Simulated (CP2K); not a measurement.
# MnRh (Pm-3m) in CP2K: a series of runs, part 2 of 2

CP2K 2026.2. The steps go on from the part before.

## (3) Band structure, LDA, collinear spin, ferromagnetic start

mnrh_bands.inp reads:

```
&GLOBAL
  PROJECT mnrh_bands
  RUN_TYPE ENERGY_FORCE
  PRINT_LEVEL LOW
&END GLOBAL
&FORCE_EVAL
  METHOD QS
  STRESS_TENSOR ANALYTICAL
  &DFT
    BASIS_SET_FILE_NAME BASIS_MOLOPT_UZH
    BASIS_SET_FILE_NAME BASIS_MOLOPT_UCL
    POTENTIAL_FILE_NAME GTH_POTENTIALS
    UKS T
    MULTIPLICITY 7
    &MGRID
      CUTOFF 500
      REL_CUTOFF 60
      NGRIDS 5
    &END MGRID
    &QS
      METHOD GPW
      EPS_DEFAULT 1.0E-10
    &END QS
    &KPOINTS
      SCHEME MONKHORST-PACK 9 9 9
      GAMMA_CENTERED T
      SYMMETRY T
      SYMMETRY_BACKEND SPGLIB
    &END KPOINTS
    &SCF
      SCF_GUESS ATOMIC
      EPS_SCF 1.0E-6
      MAX_SCF 150
      ADDED_MOS 16 22
      CHOLESKY OFF
      EPS_EIGVAL 1.0E-7
      &DIAGONALIZATION ON
        ALGORITHM STANDARD
      &END DIAGONALIZATION
      &MIXING ON
        METHOD PULAY_MIXING
        ALPHA 0.4
        BETA 1.5
        NBUFFER 6
      &END MIXING
      &SMEAR ON
        METHOD FERMI_DIRAC
        ELECTRONIC_TEMPERATURE [K] 1160.452
      &END SMEAR
    &END SCF
    &XC
      &XC_FUNCTIONAL
        &LDA_X
        &END LDA_X
        &LDA_C_PW
        &END LDA_C_PW
      &END XC_FUNCTIONAL
    &END XC
    &PRINT
      &KPOINTS ON
      &END KPOINTS
      &MULLIKEN ON
      &END MULLIKEN
      &MO ON
        ENERGIES T
        OCCUPATION_NUMBERS T
        &EACH
          QS_SCF 0
        &END EACH
        ADD_LAST NUMERIC
      &END MO
      &BAND_STRUCTURE
        FILE_NAME bands.bs
        ADDED_MOS 2
        &KPOINT_SET
          UNITS B_VECTOR
          NPOINTS 6
          SPECIAL_POINT GAMMA 0.00000000 0.00000000 0.00000000
          SPECIAL_POINT X 0.00000000 0.50000000 0.00000000
          SPECIAL_POINT M 0.50000000 0.50000000 0.00000000
          SPECIAL_POINT GAMMA 0.00000000 0.00000000 0.00000000
          SPECIAL_POINT R 0.50000000 0.50000000 0.50000000
          SPECIAL_POINT X 0.00000000 0.50000000 0.00000000
        &END KPOINT_SET
        &KPOINT_SET
          UNITS B_VECTOR
          NPOINTS 6
          SPECIAL_POINT M 0.50000000 0.50000000 0.00000000
          SPECIAL_POINT R 0.50000000 0.50000000 0.50000000
        &END KPOINT_SET
      &END BAND_STRUCTURE
    &END PRINT
  &END DFT
  &SUBSYS
    &CELL
      A 3.0440000000 0.0000000000 0.0000000000
      B 0.0000000000 3.0440000000 0.0000000000
      C 0.0000000000 0.0000000000 3.0440000000
      PERIODIC XYZ
    &END CELL
    &COORD
      SCALED
      Rh  0.5000000000 0.5000000000 0.5000000000
      Mn  0.0000000000 0.0000000000 0.0000000000
    &END COORD
    &KIND Rh
      BASIS_SET TZVP-MOLOPT-PBE-GTH-q17
      POTENTIAL GTH-PADE-q17
      MAGNETIZATION 0.6
    &END KIND
    &KIND Mn
      BASIS_SET TZVP-MOLOPT-SR-GTH-q15
      POTENTIAL GTH-PADE-q15
      MAGNETIZATION 4.0
    &END KIND
    &PRINT
      &ATOMIC_COORDINATES ON
      &END ATOMIC_COORDINATES
      &CELL ON
      &END CELL
      &SYMMETRY ON
      &END SYMMETRY
    &END PRINT
  &END SUBSYS
  &PRINT
    &FORCES ON
    &END FORCES
    &STRESS_TENSOR ON
    &END STRESS_TENSOR
  &END PRINT
&END FORCE_EVAL
```

Potentials or basis: GTH_POTENTIALS Rh GTH-PADE-q17, Mn GTH-PADE-q15; TZVP-MOLOPT-PBE-GTH, TZVP-MOLOPT-SR-GTH basis.

Run with:

```console
$ OMP_NUM_THREADS=1 cp2k.psmp -i mnrh_bands.inp -o mnrh_bands.out
```

mnrh_bands.out:

```text

 CP2K| version string:                                       CP2K version 2026.2
 CP2K| Input file name                                            mnrh_bands.inp

 GLOBAL| Force Environment number                                              1
 GLOBAL| Basis set file name                                    BASIS_MOLOPT_UZH
 GLOBAL| Potential file name                                      GTH_POTENTIALS
 GLOBAL| MM Potential file name                                     MM_POTENTIAL
 GLOBAL| Coordinate file name                                      __STD_INPUT__
 GLOBAL| Method name                                                        CP2K
 GLOBAL| Project name                                                 mnrh_bands
 GLOBAL| Run type                                                   ENERGY_FORCE
 GLOBAL| FFT library                                                       FFTW3
 GLOBAL| Diagonalization library                                       ScaLAPACK
 GLOBAL| Cholesky decomposition library                                ScaLAPACK
 GLOBAL| DGEMM library                                                      BLAS
 GLOBAL| Direct generalized diagonalization requested                          F
 GLOBAL| Matrix multiplication library                                 ScaLAPACK
 GLOBAL| Global print level                                                  LOW
 GLOBAL| Total number of message passing processes                             1
 GLOBAL| Number of threads for this process                                    1
 GLOBAL| CPU model name           Intel(R) Xeon(R) Platinum 8259CL CPU @ 2.50GHz

 CELL| Volume [angstrom^3]:                                            28.205509
 CELL| Vector a [angstrom]:       3.044     0.000     0.000   |a| =     3.044000
 CELL| Vector b [angstrom]:       0.000     3.044     0.000   |b| =     3.044000
 CELL| Vector c [angstrom]:       0.000     0.000     3.044   |c| =     3.044000
 CELL| Angle (b,c), alpha [degree]:                                    90.000000
 CELL| Angle (a,c), beta  [degree]:                                    90.000000
 CELL| Angle (a,b), gamma [degree]:                                    90.000000
 CELL| Numerically orthorhombic:                                             YES
 CELL| Periodicity                                                           XYZ

 CELL_REF| Volume [angstrom^3]:                                        28.205509
 CELL_REF| Vector a [angstrom     3.044     0.000     0.000   |a| =     3.044000
 CELL_REF| Vector b [angstrom     0.000     3.044     0.000   |b| =     3.044000
 CELL_REF| Vector c [angstrom     0.000     0.000     3.044   |c| =     3.044000
 CELL_REF| Angle (b,c), alpha [degree]:                                90.000000
 CELL_REF| Angle (a,c), beta  [degree]:                                90.000000
 CELL_REF| Angle (a,b), gamma [degree]:                                90.000000
 CELL_REF| Numerically orthorhombic:                                         YES
 CELL_REF| Periodicity                                                       XYZ

[... 8 lines left out ...]
 TOTAL NUMBERS AND MAXIMUM NUMBERS

  Total number of            - Atomic kinds:                                   2
                             - Atoms:                                          2
                             - Shell sets:                                     2
                             - Shells:                                        22
                             - Primitive Cartesian functions:                 13
                             - Cartesian basis functions:                     82
                             - Spherical basis functions:                     70

  Maximum angular momentum of- Orbital basis functions:                        3
                             - Local part of the GTH pseudopotential:          2
                             - Non-local part of the GTH pseudopotential:      4

[... 106 lines left out ...]
  ------------------------------------------------------------------------------
     1 NoMix/Diag. 0.40E+00     2.30946952      -214.6086188234 -2.15E+02
     2 Pulay/Diag. 0.40E+00     0.08095311      -216.3097969141 -1.70E+00
     3 Pulay/Diag. 0.40E+00     0.09359762      -214.4687674103  1.84E+00
     4 Pulay/Diag. 0.40E+00     0.07105487      -214.0125962191  4.56E-01
     5 Pulay/Diag. 0.40E+00     0.01545960      -214.2989445920 -2.86E-01
     6 Pulay/Diag. 0.40E+00     0.00705213      -214.2057413422  9.32E-02
     7 Pulay/Diag. 0.40E+00     0.00174342      -214.2321813384 -2.64E-02
     8 Pulay/Diag. 0.40E+00     0.00128034      -214.2190103759  1.32E-02
     9 Pulay/Diag. 0.40E+00     0.00075003      -214.2006234130  1.84E-02
    10 Pulay/Diag. 0.40E+00     0.00049740      -214.1886099034  1.20E-02
    11 Pulay/Diag. 0.40E+00     0.00024229      -214.1888518344 -2.42E-04
    12 Pulay/Diag. 0.40E+00     0.00007622      -214.1916229932 -2.77E-03
    13 Pulay/Diag. 0.40E+00     0.00001808      -214.1909981212  6.25E-04
    14 Pulay/Diag. 0.40E+00     0.00000360      -214.1911858060 -1.88E-04
    15 Pulay/Diag. 0.40E+00     0.00000040      -214.1911474378  3.84E-05

  *** SCF run converged in    15 steps ***

  Electronic density on regular grids:        -31.9999999996        0.0000000004
  Core density on regular grids:               31.9999999990       -0.0000000010
  Total charge density on r-space grids:       -0.0000000007
  Total charge density g-space grids:          -0.0000000007

  Overlap energy of the core charge distribution:               0.00000000000000
  Self energy of the core charge distribution:               -368.00213263469686
  Core Hamiltonian energy:                                     94.63539404734672
  Hartree energy:                                              81.81869403489507
  Exchange-correlation energy:                                -22.64089698457718
  Electronic entropic energy:                                  -0.00220590478777
  Fermi energy:                                                 0.50369867837695

  Total energy:                                              -214.19114743776262
  Total energy (extrapolated to T->0):                       -214.19004448536873

 MO| ALPHA EIGENVALUES AND OCCUPATION NUMBERS FOR K POINT 1
 MO|
 MO|  Index      Eigenvalue [a.u.]        Eigenvalue [eV]             Occupation
 MO|      1              -2.468814             -67.179852               1.000000
 MO|      2              -2.357434             -64.149049               1.000000
 MO|      3              -1.302076             -35.431299               1.000000
 MO|      4              -1.302002             -35.429263               1.000000
 MO|      5              -1.302002             -35.429263               1.000000
 MO|      6              -1.193270             -32.470522               1.000000
[... 560 lines left out ...]
 MO|     34               1.913094              52.057928               0.000000
 MO|     35               1.973340              53.697320               0.000000
 MO| Sum:                                                              13.998630
 MO| E(Fermi):            0.503699 a.u.         13.706338 eV

 [... the levels of further k-points ...]

  Integrated spin density:                                          4.0839863202
  Integrated absolute spin density:                                 4.1166061092

 !-----------------------------------------------------------------------------!
                     Mulliken Population Analysis

 #  Atom  Element  Kind  Atomic population (alpha,beta) Net charge  Spin moment
       1     Rh       1         8.832177     8.547037    -0.379214     0.285140
       2     Mn       2         9.209816     5.410970     0.379214     3.798846
 # Total charge and spin       18.041993    13.958007    -0.000000     4.083986

 !-----------------------------------------------------------------------------!

 KPOINTS| Band Structure Calculation
 KPOINTS| Number of k-point sets                                               2
 KPOINTS| Number of added MOs/bands                                            2
 KPOINTS| Number of k-points in set    1                                      31
 KPOINTS| In units of b-vector [2pi/Bohr]
 KPOINTS| Special point     1       GAMMA     0.000000     0.000000     0.000000
 KPOINTS| Special point     2           X     0.000000     0.500000     0.000000
 KPOINTS| Special point     3           M     0.500000     0.500000     0.000000
 KPOINTS| Special point     4       GAMMA     0.000000     0.000000     0.000000
 KPOINTS| Special point     5           R     0.500000     0.500000     0.500000
 KPOINTS| Special point     6           X     0.000000     0.500000     0.000000
 KPOINTS| Number of k-points in set    2                                       7
 KPOINTS| In units of b-vector [2pi/Bohr]
 KPOINTS| Special point     1           M     0.500000     0.500000     0.000000
 KPOINTS| Special point     2           R     0.500000     0.500000     0.500000

 ENERGY| Total FORCE_EVAL ( QS ) energy [hartree]           -214.191142133527194

 FORCES| Atomic forces [hartree/bohr]
 FORCES|   Atom     x               y               z               |f|
 FORCES|      1 -3.53756240E-11 -3.54970427E-11 -3.52539285E-11   6.12724595E-11
 FORCES|      2  3.16325540E-09  3.16336763E-09  3.16316459E-09   5.47893144E-09
 FORCES| Sum     3.12787977E-09  3.12787059E-09  3.12791066E-09
 FORCES| Total atomic force                                       5.41765922E-09

 STRESS| Analytical stress tensor [bar]
 STRESS|                        x                   y                   z
 STRESS|      x       -1.91596275954E+05   1.82485693922E-03   1.82402292379E-03
 STRESS|      y        1.82485693922E-03  -1.91596275695E+05   1.82473024632E-03
 STRESS|      z        1.82402292379E-03   1.82473024632E-03  -1.91596275791E+05
 STRESS| 1/3 Trace                                            -1.91596275813E+05
 STRESS| Determinant                                          -7.03333315305E+15

 STRESS| Eigenvectors and eigenvalues of the analytical stress tensor [bar]
 STRESS|                        1                   2                   3
 STRESS| Eigenvalues  -1.91596277714E+05  -1.91596277564E+05  -1.91596272162E+05
 STRESS|      x           0.812704142204      0.152050747828      0.562487819716
 STRESS|      y          -0.265562769783     -0.762603432367      0.589841012686
 STRESS|      z          -0.518640909059      0.628742057625      0.579391950603
```

Hardware: 1 thread of Intel Xeon Platinum 8259CL at 2.50GHz (Skylake/Cascade Lake), shared host.

What came out:

- Free energy: -5828.4374 eV
- Pressure: -19.2 GPa
- Net moment: 4.08 μB per cell
- Absolute moment: 4.12 μB per cell
- Site moments: Rh +0.29; Mn +3.80 μB
- Mulliken charges: Rh -0.38; Mn +0.38 e

Caveat: Mulliken charges move with the basis; the basis of atomic orbitals isn't converged, which shifts pressures, moduli and gaps.
